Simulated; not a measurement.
# An input for Cr$_{2}$O$_{3}$

System: Cr$_{2}$O$_{3}$, an experimental structure (space group R-3c); the cell holds 10 atoms. Sizeable forces remain on the atoms, so the positions aren't those of the computed minimum. The computed pressure is over 10 GPa in size, so the cell is far from the computed equilibrium volume. Source: COD entry 9014432; it may be a high-temperature, high-pressure or metastable form.

All numbers below come from DFT, r2SCAN, PAW, plane waves, scalar-relativistic (development build ahead of 0.2.0).

```yaml
crystal:
  lattice:
    - [2.43224988, 1.40426012, 4.45167]
    - [-2.43224988, 1.40426012, 4.45167]
    - [0.0, -2.80852024, 4.45167]
  atoms:
    - { symbol: Cr, position: [0.3472, 0.3472, 0.3472], spin: 3.0 }
    - { symbol: Cr, position: [0.1528, 0.1528, 0.1528], spin: 3.0 }
    - { symbol: Cr, position: [0.6528, 0.6528, 0.6528], spin: 3.0 }
    - { symbol: Cr, position: [0.8472, 0.8472, 0.8472], spin: 3.0 }
    - { symbol: O, position: [0.5586, 0.9414, 0.25] }
    - { symbol: O, position: [0.25, 0.5586, 0.9414] }
    - { symbol: O, position: [0.9414, 0.25, 0.5586] }
    - { symbol: O, position: [0.4414, 0.0586, 0.75] }
    - { symbol: O, position: [0.75, 0.4414, 0.0586] }
    - { symbol: O, position: [0.0586, 0.75, 0.4414] }
magnetization:
  spin_polarized: true
hamiltonian:
  xc: r2scan
  pseudopotentials: { kind: paw }
basis:
  ecutwfc: 500
kpoints:
  mp_grid: { grid: [4, 4, 4] }
scf:
  occupations: { method: gaussian, width: 0.03 }
  lower_state_search: "off"
  n_extra_bands: 1
  max_iter: 60
output:
  forces: true
  stress: true
```

A semilocal functional without U tends to delocalise d and f electrons, and can give a metal where the real compound is an insulator. Gaps of semilocal functionals run low against measured ones. Only one magnetic start was run, with no search, so the state need not be the lowest.

Command:
```sh
dft run input.yaml --threads 2 --pin off --max-ram 5120MiB --backend cpu --events-out ev --progress --plain --runs-dir out
```

Machine: 2 threads of Arm Neoverse V1, with other jobs on the host.

**Question.** Does the program run this input?

**Answer.** No, it refuses it: inconsistent input (scf.n_extra_bands): n_bands = 47 cannot host the net starting moment |Σ_I m_I| = 12.0000 μB: with N_el = 92 the majority spin channel must hold (N_el + |M|)/2 = 52.0000 electrons at no more than one per band — at least 52 bands (47 bands cap the reachable moment at 2·n_bands − N_el = 2.0000 μB) [...]

**Question.** What has to change?

**Answer.** The setting at fault is “1 band beyond the filled ones”: with Gaussian smearing of 0.03 eV and the automatic number of bands the same cell converges in 14 iterations, ferromagnetic, site moments Cr1 2.40, Cr2 2.40, Cr3 2.40, Cr4 2.40 μB, total 12.00 μB per cell, a gap of 1.55 eV on the k-mesh. Changes that cure it: 12 bands beyond the filled ones (14 iterations).
